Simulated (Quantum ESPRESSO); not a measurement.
CsCaF3:

```
Cs Ca F
1.0
     4.52053    0.00000    0.00000
     0.00000    4.52053    0.00000
     0.00000    0.00000    4.52053
Cs Ca F
1 1 3
Direct
  0.00000 0.00000 0.00000
  0.50000 0.50000 0.50000
  0.50000 0.50000 0.00000
  0.50000 0.00000 0.50000
  0.00000 0.50000 0.50000
```

The cell comes from a database or a generator and needn't be the stable form of this composition.

Base run:

| Quantity | Value |
| --- | --- |
| Program | Quantum ESPRESSO 7.5 |
| Functional | LDA |
| Potentials or basis | GBRV 1.5 LDA |
| Cutoff | 612 eV |
| Density cutoff | 4898 eV |
| k mesh | 6 × 6 × 6 |
| Occupations | fermi-dirac, width 0.05 eV |
| Spin | no spin polarisation |

Its results: band gap on the k mesh 6.81 eV, indirect (least direct gap 6.83 eV); pressure -4.2 GPa.

Q: The run is repeated on the same cell with these changes: functional from LDA to PBEsol; potentials or basis from GBRV 1.5 LDA to GBRV 1.5 PBEsol. What comes out?

A: Band gap on the k mesh 6.97 eV, indirect (least direct gap 7.00 eV); pressure -1.0 GPa.

Caveats: some levels on the path didn't converge; spin-orbit coupling is left out, which moves the levels of the heavy elements.

Not every run made on this cell is shown here.

Wall time of the runs with 5 atoms in the input: PBEsol band structure, 73 s; LDA band structure, 82 s. They ran on 2 MPI ranks of Intel Xeon 6975P-C (Granite Rapids). The times give a sense of scale, and aren't a controlled comparison. The hosts were shared, so the times are rough.
